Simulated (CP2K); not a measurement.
# CdTe in CP2K: convergence with supercell

Input of the first run (supercell 1 × 1 × 1); the others differ in this setting and in those tied to it:

Contents of cdte_converge.inp:

```
&GLOBAL
  PROJECT cdte_converge
  RUN_TYPE ENERGY_FORCE
  PRINT_LEVEL LOW
&END GLOBAL
&FORCE_EVAL
  METHOD QS
  STRESS_TENSOR ANALYTICAL
  &DFT
    BASIS_SET_FILE_NAME BASIS_MOLOPT_UZH
    POTENTIAL_FILE_NAME POTENTIAL_UZH
    &MGRID
      CUTOFF 450
      REL_CUTOFF 60
      NGRIDS 5
    &END MGRID
    &QS
      METHOD GPW
      EPS_DEFAULT 1.0E-9
    &END QS
    &SCF
      SCF_GUESS ATOMIC
      EPS_SCF 1.0E-6
      MAX_SCF 100
      ADDED_MOS 6
      CHOLESKY RESTORE
      &DIAGONALIZATION ON
        ALGORITHM STANDARD
      &END DIAGONALIZATION
      &MIXING ON
        METHOD BROYDEN_MIXING
        ALPHA 0.4
        BETA 1.5
        NBUFFER 8
      &END MIXING
      &SMEAR ON
        METHOD FERMI_DIRAC
        ELECTRONIC_TEMPERATURE 1160.45
      &END SMEAR
    &END SCF
    &XC
      &XC_FUNCTIONAL
        &GGA_X_PBE
        &END GGA_X_PBE
        &GGA_C_PBE
        &END GGA_C_PBE
      &END XC_FUNCTIONAL
    &END XC
    &PRINT
      &MULLIKEN ON
      &END MULLIKEN
      &MO ON
        ENERGIES T
        OCCUPATION_NUMBERS T
        &EACH
          QS_SCF 0
        &END EACH
        ADD_LAST NUMERIC
      &END MO
    &END PRINT
  &END DFT
  &SUBSYS
    &CELL
      A 4.5325544674 0.0000000000 0.0000000000
      B 2.2662772337 3.9253073128 0.0000000000
      C 2.2662772337 1.3084357709 3.7008152255
      PERIODIC XYZ
      MULTIPLE_UNIT_CELL 1 1 1
    &END CELL
    &COORD
      SCALED
      Te  0.7482200000 0.7490170000 0.7535810000
      Cd  -0.0011130000 0.0062420000 -0.0040370000
    &END COORD
    &TOPOLOGY
      MULTIPLE_UNIT_CELL 1 1 1
    &END TOPOLOGY
    &KIND Te
      BASIS_SET DZVP-MOLOPT-PBE-GTH-q6
      POTENTIAL GTH-PBE-q6
    &END KIND
    &KIND Cd
      BASIS_SET DZVP-MOLOPT-PBE-GTH-q12
      POTENTIAL GTH-PBE-q12
    &END KIND
    &PRINT
      &ATOMIC_COORDINATES ON
      &END ATOMIC_COORDINATES
      &CELL ON
      &END CELL
    &END PRINT
  &END SUBSYS
  &PRINT
    &FORCES ON
    &END FORCES
    &STRESS_TENSOR ON
    &END STRESS_TENSOR
  &END PRINT
&END FORCE_EVAL
```

Potentials or basis: POTENTIAL_UZH Te GTH-PBE-q6, Cd GTH-PBE-q12; DZVP-MOLOPT-PBE-GTH basis.

The run is started by

```bash
$ OMP_NUM_THREADS=1 cp2k.psmp -i cdte_converge.inp -o cdte_converge.out
```

The cell isn't the ideal one: atoms moved at random, drawn with an rms of 0.02 Å.

Hardware: 1 thread of Arm Neoverse V1 (shared host).

| supercell | energy less the tightest run, at zero smearing (meV/atom) | pressure (GPa) | largest force (eV/Å) | gap on the mesh (eV) | SCF cycles | CPU time (s) | peak memory (GiB) |
| --- | --- | --- | --- | --- | --- | --- | --- |
| 1 × 1 × 1 | 6232.72 | 46.45 | 0.168 | 0.164 | 19 | 17 | 0.28 |
| 2 × 1 × 1 | 3338.11 | 25.26 | 1.869 | 0.355 | 21 | 30 | 0.41 |
| 2 × 2 × 1 | 1444.31 | 13.97 | 0.979 | 0.532 | 16 | 45 | 0.69 |
| 2 × 2 × 2 | 551.90 | 8.87 | 0.193 | 0.667 | 14 | 77 | 1.2 |
| 3 × 2 × 2 | 234.46 | 6.94 | 0.338 | 0.726 | 16 | 130 | 1.8 |
| 3 × 3 × 2 | 55.39 | 5.91 | 0.179 | 0.758 | 13 | 170 | 2.6 |
| 3 × 3 × 3 | 0.00 | 5.74 | 0.194 | 0.770 | 13 | 260 | 3.9 |

Not settled before the last step: the energy (to 1 meV/atom), the pressure (to 0.1 GPa), the largest force (to 0.005 eV/Å), the gap on the mesh (to 0.01 eV). The tightest run that finished is the yardstick and may itself not be fully converged.

Caveat, for the tightest run too: a small supercell at the Gamma point samples the zone coarsely, so gaps, energies and pressures aren't converged; spin-orbit coupling is left out, which moves the levels of the heavy elements; the basis of atomic orbitals isn't converged, which shifts pressures, moduli and gaps.
